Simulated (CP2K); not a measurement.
**W in CP2K: convergence with rel cutoff ry**

The system is W.

```
W
1.0
     2.87085    0.00000    0.00000
     1.43543    2.48623    0.00000
     1.43543    0.82874    2.34404
W
1
Direct
  0.00000 0.00000 0.00000
```

This isn't the form of W at room conditions, which is bcc.

* Program: CP2K 2026.2
* Task: single point
* Functional: LDA
* Potentials or basis: GTH_POTENTIALS W GTH-PADE-q14; DZVP-MOLOPT-SR-GTH basis
* Density cutoff: 6123 eV
* k mesh: 9 × 9 × 9
* Occupations: fermi-dirac, width 0.1 eV
* Spin: no spin polarisation

These are the settings of the first run; the series varies rel cutoff ry, with any setting tied to it.

Hardware: 1 thread of Intel(R) Xeon(R) Platinum 8488C (Sapphire Rapids), with other jobs on the host.

```tsv
rel cutoff ry	energy less the tightest run, at zero smearing (meV/atom)	pressure (GPa)	SCF cycles	CPU time (s)	peak memory (GiB)
20	2.96	-42.88	10	27	0.27
30	0.05	-42.73	10	29	0.27
40	0.00	-42.72	10	32	0.27
50	0.00	-42.72	10	36	0.27
60	0.00	-42.72	10	44	0.27
80	0.00	-42.72	10	45	0.27
100	0.00	-42.72	10	50	0.27
```

Against the tightest run, the energy stays within 1 meV/atom from 30 on; the pressure stays within 0.1 GPa from 30 on. The tightest run that finished is the yardstick and may itself not be fully converged.

Caveat, for the tightest run too: the pressure on the cell as given is tens of GPa; the basis of atomic orbitals isn't converged, which shifts pressures, moduli and gaps. Spin-orbit coupling is left out, which matters for the levels of W.
